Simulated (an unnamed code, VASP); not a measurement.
**Cr in VASP and in the unnamed code**

```xyz
1
Lattice="-1.4109 1.4109 1.4109 1.4109 -1.4109 1.4109 1.4109 1.4109 -1.4109" Properties=species:S:1:pos:R:3 pbc="T T T"
Cr    0.0000    0.0000    0.0000
```

Alike in both runs: functional PBE; dispersion D3(BJ); k mesh 20 × 20 × 20; occupations gaussian, width 0.1 eV; no spin polarisation.

The unnamed code relaxed the structure, and its values are those at the end. VASP's run is a single point on that final structure, the one shown.

```csv
,VASP,unnamed code
version,VASP 6.6.1,unnamed code
potentials or method,"VASP PAW PBE potentials, release 64 (Cr_pv)","scalar-relativistic, plane waves, PAW"
plane-wave cutoff (eV),520,420
valence electrons in the cell,12,14
```

VASP gave:

```
gap on the k mesh at the Fermi level (eV) : none
pressure (GPa)                            : -0.5
```

Problem. What did the unnamed code give for the same quantities?

Solution. gap on the k mesh at the Fermi level (eV): none; pressure (GPa): 0.0.

A gap of «none» marks a metal or a gap that the smearing closes. The two sets of potentials don't hold the same shells in valence.

Caveats: the run has no spin polarisation; pairwise dispersion overbinds metals, which lowers pressure and volume. Spin polarisation is off, so any magnetic state and its effect on volume and gap are missing.

Run times:

|  | VASP | unnamed code |
| --- | --- | --- |
| wall time | not given | 7.9 s |
| run on | 1 core | 4 threads |
| processor | Intel Xeon Platinum 8375C (Ice Lake) | Intel Xeon at 2.5 GHz (Skylake/Cascade Lake) |
| launch command | `mpirun -np 1 vasp_std > vasp.out` | `dft run input.yaml --threads 4 --pin off --max-ram 10240MiB --backend cpu --events-out ev --progress --plain --runs-dir out` |

Each time is that of a single run on a shared host, so it is rough. The unnamed code's time covers its whole relaxation, of 4 steps. The unnamed code was a development build.
